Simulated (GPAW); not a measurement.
Write an ASE script for GPAW 26.7.0 that does the following.

```
Task                : single point
Functional          : PBEsol
Potentials or basis : PAW data sets generated in the run's folder for this functional
Cutoff              : 600 eV
Basis               : pw
k mesh              : 10 × 10 × 6
Occupations         : fermi-dirac, width 0.05 eV
Spin                : no spin polarisation
Maxiter             : 150
```

AgAu:

```
Au Ag
1.0
     2.93517    0.00000    0.00000
    -1.46758    2.54193    0.00000
     0.00000    0.00000    4.69691
Au Ag
1 1
Direct
  0.66667 0.33333 0.00000
  0.00000 0.00000 0.50000
```

The cell comes from a database or a generator and needn't be the stable form of this composition.

These files were run (other wordings do the same):

run.py

```python
from ase import Atoms
from ase.dft.bandgap import bandgap
from ase.io import write
from ase.units import Bohr, GPa
from gpaw import GPAW, PW, setup_paths
from gpaw.elf import elf_from_dft_calculation

setup_paths.insert(0, '.')

atoms = Atoms(['Au', 'Ag'],
              cell=[[2.9351665953, 0.0, 0.0],
                    [-1.4675832977, 2.5419288359, 0.0],
                    [0.0, 0.0, 4.69690505]],
              scaled_positions=[[0.6666666667, 0.3333333333, 0.0],
                                [0.0, 0.0, 0.5]],
              pbc=True)

calc = GPAW(mode=PW(600),
            xc='PBEsol',
            kpts={'size': (10, 10, 6), 'gamma': True},
            occupations={'name': 'fermi-dirac', 'width': 0.05},
            nbands=27,
            convergence={'density': 1e-05, 'energy': 1e-05},
            maxiter=150,
            txt='gpaw.txt')
atoms.calc = calc
energy = atoms.get_potential_energy()
forces = atoms.get_forces()
stress = atoms.get_stress()
calc.write('gs.gpw')
write('result.traj', atoms)
print(f'Energy: {energy:.6f} eV')
print('Forces (eV/A):')
print(forces.round(4))
print('Stress (GPa):', (stress / GPa).round(3))
print('Fermi level:', round(calc.get_fermi_level(), 4), 'eV')
print(f'Gap: {bandgap(calc)[0]:.4f} eV, direct: {bandgap(calc, direct=True)[0]:.4f} eV')

# fields on the real-space grid
write('density.cube', atoms, data=calc.get_pseudo_density() * Bohr**3)
write('potential.cube', atoms, data=calc.get_electrostatic_potential())
write('elf.cube', atoms, data=elf_from_dft_calculation(calc).data)
```

Potentials or basis: PAW data sets generated in the run's folder for this functional, pw.

Launch:

```console
$ gpaw-setup -f PBEsol Ag Au
$ OMP_NUM_THREADS=1 python run.py
```

Results of the run:

* Pressure: -3.8 GPa
* Band gap on the k mesh: none (metal or under the smearing width)

Caveat: with these Cu and Au data sets, volumes or pressures lay over 1.5 % or 2 GPa off other programs in two to four cells of ten.

Run time: 34 s on 1 thread of Arm Neoverse V2, with other jobs on the host, peak memory 0.18 GiB.
